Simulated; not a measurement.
# EuMg2Bi2 (P-3m1): a series of runs

The runs below take EuMg2Bi2 through relaxation of cell and atoms, with PBEsol.

All numbers are computed with an electronic-structure code; they aren't measurements. Logs are shortened: lines on timing, memory, paths and dates and some standing lists are left out, and cuts for length are marked.

## 1. The structure

The structure is trigonal, space group P-3m1 (No. 164). Conventional cell: a = 4.772 Å, b = 4.772 Å, c = 7.837 Å, α = 90.00°, β = 90.00°, γ = 120.00°. Bi (site symmetry 3m) has 4 Mg at 2.92 to 2.96 Å as nearest neighbours. Around Eu (site symmetry -3m) lie 6 Bi at 3.38 Å. Mg (site symmetry 3m) has 4 Bi at 2.92 to 2.96 Å as nearest neighbours.

## 2. Relaxation of cell and atoms, PBEsol, collinear spin, ferromagnetic start, target pressure 20 GPa, at which the enthalpy is minimised

Input file input.yaml:

```yaml
crystal:
  lattice:
    - [4.7716, 0.0, 0.0]
    - [-2.3858, 4.1323268167, 0.0]
    - [0.0, 0.0, 7.8365]
  atoms:
    - { symbol: Bi, position: [0.3333333333, 0.6666666667, 0.75008] }
    - { symbol: Bi, position: [0.6666666667, 0.3333333333, 0.24992] }
    - { symbol: Eu, position: [0.0, 0.0, 0.0], spin: 7.0 }
    - { symbol: Mg, position: [0.3333333333, 0.6666666667, 0.3724] }
    - { symbol: Mg, position: [0.6666666667, 0.3333333333, 0.6276] }
hamiltonian:
  xc: pbesol
  pseudopotentials: { kind: paw }
magnetization:
  spin_polarized: true
kpoints:
  mp_grid: { grid: [7, 7, 4] }
scf:
  occupations: { method: fermi_dirac, width: 0.05 }
output:
  forces: true
  stress: true
  eigenvalues: true
  write_density: true
  write_potential: true
  elf: true
  volumetric_format: npy
relax:
  f_tol: 0.01
  max_steps: 40
  cell: { stress_tol: 0.05, p_target: 20.0 }
```

Potentials or basis: built-in PAW.

Command:

```bash
> dft run input.yaml --threads 2 --pin off --max-ram 5632MiB --backend cpu --events-out ev --progress --plain --runs-dir out
```

Log:

```text
Warning: RAYON_NUM_THREADS=2 ignored (pool sized by the plan → 2); use --threads N
Engine: dft, aarch64-unknown-linux-gnu
Pseudopotentials: kind: paw
Pseudopotential: Bi, paw, valence charge 15, recommended cutoff 420 eV (normal), Bi.paw
Pseudopotential: Eu, paw, valence charge 17, recommended cutoff 420 eV (normal), Eu.paw
Pseudopotential: Mg, paw, valence charge 10, recommended cutoff 420 eV (normal), Mg.paw
Functional definition: PBEsol
  exchange = pbesol_x
  correlation = pbesol_c
Crystal: 5 atoms, lattice volume = 154.519 Å³
Basis set: ecut = 420 eV, 3009 PW (Γ), exchange–correlation on 64×64×108 points (8 copies of the dense FFT grid, shifted against one another)
Bands: 45, of which v1, the nominal top of the filled ones, is band 34 counted from 1 (33 counted from 0)
Symmetry: 12 space group operations
Space group: P-3m1 (ITA 164), of the structure as read, at distance tolerance 5.4e-5 Å
Magnetic group: BNS 164.85 (UNI 1315), of the structure as read, at distance tolerance 5.4e-5 Å
k-points: 28 of 196
Non-local potential: Bi, projectors of the file, l = 0: 2, l = 1: 2, l = 2: 2, l = 3: 2
Non-local potential: Eu, projectors of the file, l = 0: 3, l = 1: 2, l = 2: 2, l = 3: 3
Non-local potential: Mg, projectors of the file, l = 0: 3, l = 1: 2, l = 2: 1
PAW form: soft (Blöchl's): semilocal exchange-correlation on the pseudo side does not see the compensation charge
PAW frozen core: Bi, regenerated for the run's functional, and the local potential with it (the file was generated under x = pbe(κ = 0.804, μ = 0.2195149727645171), c = pbe(β = 0.06672455060314922))
PAW frozen core: Eu, regenerated for the run's functional, and the local potential with it (the file was generated under x = pbe(κ = 0.804, μ = 0.2195149727645171), c = pbe(β = 0.06672455060314922))
PAW frozen core: Mg, regenerated for the run's functional, and the local potential with it (the file was generated under x = pbe(κ = 0.804, μ = 0.2195149727645171), c = pbe(β = 0.06672455060314922))
PAW one-centre angular grid: Bi, 590 points (default); XC on 64 Gauss nodes
PAW one-centre angular grid: Eu, 590 points (default); XC on 64 Gauss nodes
PAW one-centre angular grid: Mg, 110 points (default); XC on 64 Gauss nodes
Initial density: superposition of atomic densities (chi_scale 0.1, normalization cell)
Starting moments: Σ|m| = 7 μB on 1 of 5 sites
Initial wavefunctions: pseudopotential atomic-orbital guess
Functional: x = pbesol(κ = 0.804, μ = 0.12345679012345678), c = pbesol(β = 0.046)
SCF iter   1: F=—  HF=-36974.626960 eV  |F-HF|=—  |Δ(HF+E_count)|=         —  Δρ=2.96e-2 (↑2.96e-2 ↓1.49e-2)  dr2=2.41e0  dr2_m=4.87e-1  M=6.945 μB ∫|m|=7.140 μB  β_m=0.30  ethr=3.10e-3  ⟨swp⟩=7.3  Hψ=10414  notcnv=0
Mixer restart at iter 1: flushing history
preconditioner: auto → Kerker (q_TF=auto, 2.374 Å⁻¹)  [metal: Δε(μ)=0.023 eV  Ē_g=6.439 eV  σ=0.050 eV  W_gap=0.11  n_scr=34 (ndim 8)  ℏωp=14.3 eV  f_vac=0.008  D(μ)=5.36/eV (n_scr^D=36)]
spin=Collinear: Kerker preconditioning applied to the charge; magnetization (m = ρ↑ − ρ↓) channel mixes plain (no charge-response kernel on spin).
SCF iter   2: F=—  HF=-36974.871145 eV  |F-HF|=—  |Δ(HF+E_count)|=   2.44e-1  Δρ=1.92e-2 (↑1.92e-2 ↓1.12e-2)  dr2=1.46e0  dr2_m=2.03e-1  M=6.940 μB ∫|m|=7.131 μB  β_m=0.53  ethr=3.10e-3  ⟨swp⟩=2.6  Hψ=3994  notcnv=0  defer=117
SCF iter   3: F=—  HF=-36975.220834 eV  |F-HF|=—  |Δ(HF+E_count)|=   3.50e-1  Δρ=1.15e-2 (↑1.15e-2 ↓4.21e-3)  dr2=5.69e-1  dr2_m=4.74e-2  M=6.980 μB ∫|m|=7.187 μB  β_m=0.59  ethr=2.17e-3  ⟨swp⟩=2.9  Hψ=3590  notcnv=0  defer=117
SCF iter   4: F=—  HF=-36975.456064 eV  |F-HF|=—  |Δ(HF+E_count)|=   2.35e-1  Δρ=2.88e-3 (↑2.66e-3 ↓2.88e-3)  dr2=8.12e-2  dr2_m=3.29e-3  M=6.996 μB ∫|m|=7.216 μB  β_m=0.80  ethr=8.49e-4  ⟨swp⟩=3.9  Hψ=5392  notcnv=0  defer=146
SCF iter   5: F=—  HF=-36975.457442 eV  |F-HF|=—  |Δ(HF+E_count)|=   1.38e-3  Δρ=9.04e-4 (↑9.04e-4 ↓7.18e-4)  dr2=9.32e-3  dr2_m=2.29e-4  M=6.996 μB ∫|m|=7.193 μB  β_m=0.90  ethr=1.21e-4  ⟨swp⟩=3.8  Hψ=5192  notcnv=0  defer=178
SCF iter   6: F=—  HF=-36975.456033 eV  |F-HF|=—  |Δ(HF+E_count)|=   1.41e-3  Δρ=7.39e-4 (↑7.39e-4 ↓2.93e-4)  dr2=1.57e-3  dr2_m=1.36e-4  M=6.995 μB ∫|m|=7.179 μB  β_m=0.95  ethr=1.39e-5  ⟨swp⟩=2.4  Hψ=4287  notcnv=0  defer=208
[... 108 lines left out ...]
SCF iter  11: F=—  HF=-36973.683052 eV  |F-HF|=—  |Δ(HF+E_count)|=  2.18e-11  Δρ=2.22e-7 (↑2.22e-7 ↓1.00e-8)  dr2=6.30e-11  dr2_m=1.25e-11  M=6.991 μB ∫|m|=7.160 μB  β_m=0.99  ethr=1.00e-12  ⟨swp⟩=1.0  Hψ=2520  notcnv=0
SCF iter  12: F=-36973.683052 eV  HF=-36973.683052 eV  |F-HF|=1.46e-11  |Δ(HF+E_count)|=  7.28e-12  Δρ=8.17e-9 (↑8.17e-9 ↓4.63e-9)  dr2=2.27e-13  dr2_m=1.32e-14  M=6.991 μB ∫|m|=7.160 μB  ethr=1.00e-12  ⟨swp⟩=4.6  Hψ=10153  notcnv=0
SCF 7 converged in 12 iterations: F = -36973.683052 eV  dr2 = 2.27e-13
relax step   7: F+E_penalty+E_count = -36973.68305160 eV  Δ(F+E_penalty+E_count) = +6.288e-3 eV  max|allowed force component| = 1.071e-3 eV/Å  Δτ_max = 0.0000 Å  P = +19.963 GPa  Ω = 113.786 Å³  stress off target by 4.41e-2 GPa  SCF on the basis re-selected at this cell (its energy is not comparable with the rows above)  (12 SCF iters)
basis re-selected at this cell: Δ(F+E_penalty+E_count) = +6.288e-3 eV, ΔP = -0.035 GPa vs the last step (what re-selecting the basis moved, of the pressure what is left beyond the Pulay correction that the steps carried, after the strain that the cell walked since its last selection, with what the two solves' SCF thresholds leave and, on support functions, any second-order correction that the steps lacked; it is no measure of the basis error at this ecutwfc). The dense FFT grid was sized anew with the basis: this SCF ran on 30×30×48 points, the steps before it on 32×32×54, so part of this shift can come from that change (see relax.cell in the input reference). This SCF's stress stands 4.41e-2 GPa from its target on what of the cell is left free (relax.cell.stress_tol is 5.00e-2 GPa) and its largest allowed force component is 1.07e-3 eV/Å (relax.f_tol is 1.00e-2 eV/Å): within both
SCF converged after 12 iterations
Magnetization: 6.9913 μB (36.9956 up, 30.0044 down)
Absolute magnetization: 7.1629 μB (∫|ρ↑−ρ↓|, with the PAW one-centre terms)
Spin contamination: 0.0387 ħ² per cell (⟨S²⟩ above its minimum at these occupations)
Per-site moments (μB) at R_I (Å): [(-0.01954396964496335, 1.1099113233352713), (-0.01954396964496338, 1.109911323335271), (6.708818996110329, 1.234253327735927), (0.001076350515683815, 1.109911323335271), (0.0010763505156837138, 1.1099113233352713)]
Free energy (F): -36973.683052 eV
Harris-Foulkes:  -36973.683052 eV  (|F-HF|=1.46e-11)
Internal energy: -36973.671553 eV  (E = F + TS)
E sigma→0 (E₀):  -36973.677302 eV
Entropy (-TS):   -0.011499 eV (-2.300 meV/atom)
Fermi energy:    12.848979 eV
--- Per-component energies (eV) ---
  E_band       = -698.121627
  E_kinetic    = 1138.571800
  E_local      = -7688.464003  (includes V_loc(G=0)·N_el)
  E_nonlocal   = 1776.514261
  E_hartree    = 2748.652373
  E_xc         = -544.935578
  E_vxc        = -580.310416  (∫ρ·V_xc dr)
  E_paw        = -27863.585775  (= ΣΔE_a)
  E_vpaw       = -841.737088  (= ΣTr[D̂ρ^β])
  E_aug_tail   = -0.000936  (compensation charges beyond the density's cutoff)
  E_ewald      = -6541.307756
  E_core_change = 0.884060  (= ΣΔE_core)
  E_smearing   = -0.011499  (= −TS)
  E_closure    = 0.000000  (closes the sum)
  Σ components = -36973.683052   (vs F -36973.683052, Δ=0.00e0)
--- Forces (eV/Å), atoms counted from 1 ---
  atom   1  Bi     0.00000000    -0.00000000    -0.00107108
  atom   2  Bi     0.00000000     0.00000000     0.00107108
  atom   3  Eu     0.00000000     0.00000000     0.00000000
  atom   4  Mg     0.00000000    -0.00000000     0.00002135
  atom   5  Mg     0.00000000     0.00000000    -0.00002135
  max |Σ_I F_I| component: 3.70e-17 eV/Å
--- Stress (GPa, compression-positive) ---
       19.966214       0.000000      -0.000000
        0.000000      19.966214       0.000000
        0.000000       0.000000      19.955883
  P = ⅓ Tr σ = 19.9628 GPa (199.628 kbar)
--- Band table (eV; the first three rows and the last of 56) ---
  k-point 0 ↑: bands = ["-63.2291", "-63.2271", "-30.1816", "-30.1816", "-30.1766", "-30.1724", "-30.1724", "-30.1670", "-28.4593", "-10.0564", "-10.0564", "-9.9799", "-9.9799", "-9.9493", "-9.9281", "-9.9025", "-9.9025", "-9.8801", "-9.8801", "-7.4526", "-7.2223", "-7.2223", "0.0383", "1.6237", "6.9814", "10.1163", "10.1163", "11.6931", "11.6931", "11.7066", "12.3671", "12.4406", "12.4406", "12.5050", "13.2491", "13.2491", "13.5619", "14.0718", "14.0718", "14.0785", "14.1669", "14.3010", "15.5793", "15.5793", "16.4603"]
  k-point 1 ↑: bands = ["-63.2291", "-63.2271", "-30.1816", "-30.1816", "-30.1765", "-30.1724", "-30.1724", "-30.1671", "-28.4593", "-10.0591", "-10.0591", "-9.9769", "-9.9769", "-9.9488", "-9.9280", "-9.9024", "-9.9024", "-9.8803", "-9.8803", "-7.4549", "-7.2226", "-7.2226", "0.2099", "1.3276", "7.5728", "10.2241", "10.2241", "10.8292", "11.5368", "11.5368", "12.3180", "12.4446", "12.4446", "12.5050", "12.7057", "13.0316", "13.0316", "13.8697", "13.9573", "13.9573", "14.5423", "16.1145", "16.1586", "16.1586", "17.0951"]
  k-point 2 ↑: bands = ["-63.2291", "-63.2271", "-30.1816", "-30.1816", "-30.1765", "-30.1724", "-30.1724", "-30.1671", "-28.4592", "-10.0615", "-10.0615", "-9.9742", "-9.9742", "-9.9483", "-9.9279", "-9.9023", "-9.9023", "-9.8805", "-9.8805", "-7.4572", "-7.2228", "-7.2228", "0.5580", "0.8672", "8.9073", "9.1607", "10.3681", "10.3681", "11.3329", "11.3329", "12.3023", "12.4487", "12.4487", "12.5051", "12.6014", "12.8933", "12.8933", "13.7967", "13.8410", "13.8410", "14.7712", "17.0584", "17.2844", "17.3665", "17.3665"]
  k-point 27 ↓: bands = ["-63.2282", "-63.2278", "-30.1843", "-30.1824", "-30.1811", "-30.1723", "-30.1668", "-30.1658", "-25.4469", "-10.0097", "-10.0011", "-9.9928", "-9.9664", "-9.9283", "-9.9256", "-9.9011", "-9.8970", "-9.8949", "-9.8865", "-5.3656", "-5.2424", "-5.1172", "1.4020", "1.6285", "7.8345", "7.8623", "9.2919", "9.4045", "10.7392", "10.9012", "14.1609", "14.3241", "15.5932", "15.6935", "16.3349", "16.8242", "16.9262", "17.0381", "17.0991", "17.1123", "17.2032", "17.2798", "17.8595", "17.8650", "18.2423"]
--- Relaxed structure (6 steps of the walk, 6 accepted, 1 SCFs on fresh bases) ---
  F+E_penalty+E_count = -36973.68305160 eV   max|allowed force component| = 1.071e-3 eV/Å   (the final SCF, on the basis selected at the relaxed cell)
  cell:  # Å, volume = 113.7862 Å³
    - [4.39521297233771, 0.0, 0.0]
    - [-2.197606486168855, 3.806366089087368, 4.943717161232409e-34]
    - [0.0, 9.375211896949175e-34, 6.801411483950232]
  atoms:
    - { symbol: Bi, position: [0.3333333333333333, 0.6666666666666666, 0.7668992187062981] }
    - { symbol: Bi, position: [0.6666666666666666, 0.3333333333333333, 0.23310078129370196] }
    - { symbol: Eu, position: [-2.0248516295750124e-34, -1.2428380940923122e-34, 0.0] }
    - { symbol: Mg, position: [0.3333333333333333, 0.6666666666666666, 0.36465092626448786] }
    - { symbol: Mg, position: [0.6666666666666666, 0.3333333333333333, 0.6353490737355122] }
```

It took 1.9 min on 2 threads of Arm Neoverse V1, shared host; peak memory 0.64 GiB.

Results:

| Property | Result |
| --- | --- |
| Free energy | -36973.6831 eV |
| Relaxed volume | 22.76 Å³/atom |
| Relaxed cell | a = 4.395 Å, b = 4.395 Å, c = 6.801 Å, α = 90.00°, β = 90.00°, γ = 120.00° |
| Space group after relaxing (to 0.05 Å) | P-3m1 (No. 164) |
| Energy change on relaxing (the enthalpy is what falls) | +355.5 meV/atom |
| Ionic steps | 7 |
| Pressure after relaxing | 20.0 GPa |
| Band gap on the k mesh | none (metal or under the smearing width) |
| Net moment | 6.99 μB per cell |
| Absolute moment | 7.16 μB per cell |
| Site moments | Bi -0.02; Eu +6.71; Mg +0.00 μB |

The path:
```tsv
step	energy change (eV)	largest force (eV/Å)	volume (Å³)
1	0.0000	0.2226	154.52
2	0.3352	0.4095	132.98
3	1.5008	0.1670	116.32
4	1.8547	0.0541	113.14
5	1.7751	0.0047	113.76
6	1.7714	0.0012	113.79
7	1.7777	0.0011	113.79
```

Final structure:
```cif
data_structure
_symmetry_space_group_name_H-M 'P 1'
_symmetry_Int_Tables_number 1
_cell_length_a 4.3952
_cell_length_b 4.3952
_cell_length_c 6.8014
_cell_angle_alpha 90.000
_cell_angle_beta 90.000
_cell_angle_gamma 120.000
_cell_volume 113.79
loop_
_atom_site_label
_atom_site_type_symbol
_atom_site_fract_x
_atom_site_fract_y
_atom_site_fract_z
_atom_site_occupancy
Bi1 Bi 0.33333 0.66667 0.76690 1
Bi2 Bi 0.66667 0.33333 0.23310 1
Eu1 Eu 0.00000 0.00000 0.00000 1
Mg1 Mg 0.33333 0.66667 0.36465 1
Mg2 Mg 0.66667 0.33333 0.63535 1
```

Levels at points of the mesh, in eV from the Fermi level:
Spin up:
```
            k point  band 35  band 36  band 37  band 38  band 39  band 40
 (0.00, 0.00, 0.00)     0.40     0.40     0.71     1.22     1.22     1.23
(0.00, 0.00, -0.50)    -0.25     0.04     0.04     0.95     0.99     0.99
```
Spin down:
| k point | band 27 | band 28 | band 29 | band 30 | band 31 | band 32 | band 33 | band 34 |
| --- | --- | --- | --- | --- | --- | --- | --- | --- |
| (0.00, 0.00, 0.00) | -2.55 | -0.56 | -0.56 | -0.33 | 1.16 | 1.63 | 1.90 | 1.90 |
| (0.00, 0.00, -0.50) | -2.26 | -2.26 | -1.21 | -1.21 | 1.29 | 1.57 | 1.57 | 1.64 |

Caveat: the volume moved by over 15 %; the plane-wave basis is chosen anew once the cell has moved, so the energies of steps on either side of that aren't comparable; spin-orbit coupling is left out, which moves the levels of the heavy elements; without U or exact exchange the f levels are misplaced, which can shift volumes; the PAW data sets come from PBE, with cores solved anew for the run's functional, which leaves a small shift of forces and pressure. The state reached can hang on the start; a lower one may exist.

## 3. Relaxation of cell and atoms, PBEsol, collinear spin, ferromagnetic start, target pressure 30 GPa, at which the enthalpy is minimised

input.yaml: that of step 2 with these lines changed.

```diff
@@ -24,6 +24,2 @@
   eigenvalues: true
-  write_density: true
-  write_potential: true
-  elf: true
-  volumetric_format: npy
 relax:
@@ -31,2 +27,2 @@
   max_steps: 40
-  cell: { stress_tol: 0.05, p_target: 20.0 }
+  cell: { stress_tol: 0.05, p_target: 30.0 }
```

Potentials or basis: built-in PAW.

Command:

```bash
> dft run input.yaml --threads 2 --pin off --max-ram 5632MiB --backend cpu --events-out ev --progress --plain --runs-dir out
```

Wall time 2 min (2 threads of Arm Neoverse V1, shared host); peak memory 0.64 GiB.

Results (log left out):

```
Free energy                                            : -36972.3926 eV
Relaxed volume                                         : 21.08 Å³/atom
Relaxed cell                                           : a = 4.306 Å, b = 4.306 Å, c = 6.566 Å, α = 90.00°, β = 90.00°, γ = 120.00°
Space group after relaxing (to 0.05 Å)                 : P-3m1 (No. 164)
Energy change on relaxing (the enthalpy is what falls) : +613.6 meV/atom
Ionic steps                                            : 8
Pressure after relaxing                                : 30.0 GPa
Largest force after relaxing                           : 0.003 eV/Å
Band gap on the k mesh                                 : none (metal or under the smearing width)
Net moment                                             : 6.98 μB per cell
Absolute moment                                        : 7.15 μB per cell
Site moments                                           : Bi -0.02; Eu +6.66; Mg +0.00 μB
```

Forces on the atoms (eV/Å):
```
Bi   0.000  0.000  0.001
Bi   0.000  0.000 -0.001
Eu   0.000  0.000  0.000
Mg   0.000  0.000 -0.003
Mg   0.000  0.000  0.003
```

Step by step:
| step | energy change (eV) | largest force (eV/Å) | volume (Å³) |
| --- | --- | --- | --- |
| 1 | 0.0000 | 0.2226 | 154.52 |
| 2 | 0.3485 | 0.4775 | 132.84 |
| 3 | 1.6989 | 0.4375 | 114.80 |
| 4 | 3.3953 | 0.1014 | 103.77 |
| 5 | 3.0323 | 0.0317 | 105.58 |
| 6 | 3.0493 | 0.0163 | 105.48 |
| 7 | 3.0616 | 0.0027 | 105.41 |
| 8 | 3.0682 | 0.0030 | 105.41 |

Final structure:
```xyz
5
Lattice="4.3055 0.0000 0.0000 -2.1528 3.7287 0.0000 0.0000 0.0000 6.5658" Properties=species:S:1:pos:R:3 pbc="T T T"
Bi    0.0000    2.4858    5.0451
Bi    2.1528    1.2429    1.5207
Eu    0.0000    0.0000    0.0000
Mg    0.0000    2.4858    2.3779
Mg    2.1528    1.2429    4.1879
```

Levels at points of the mesh, in eV from the Fermi level:
Spin up:
| k point | band 35 | band 36 | band 37 | band 38 | band 39 | band 40 |
| --- | --- | --- | --- | --- | --- | --- |
| (0.00, 0.00, 0.00) | 0.50 | 0.50 | 0.93 | 1.13 | 1.13 | 1.37 |
| (0.00, 0.00, -0.50) | -0.24 | 0.08 | 0.08 | 0.87 | 0.87 | 1.13 |
Spin down:
```
            k point  band 27  band 28  band 29  band 30  band 31  band 32  band 33  band 34
 (0.00, 0.00, 0.00)    -2.80    -0.53    -0.53    -0.25     1.32     1.83     1.83     2.02
(0.00, 0.00, -0.50)    -2.50    -2.50    -1.24    -1.24     1.47     1.47     1.51     1.63
```

Caveat: the volume moved by over 15 %; the plane-wave basis is chosen anew once the cell has moved, so the energies of steps on either side of that aren't comparable; spin-orbit coupling is left out, which moves the levels of the heavy elements; without U or exact exchange the f levels are misplaced, which can shift volumes; the PAW data sets come from PBE, with cores solved anew for the run's functional, which leaves a small shift of forces and pressure.
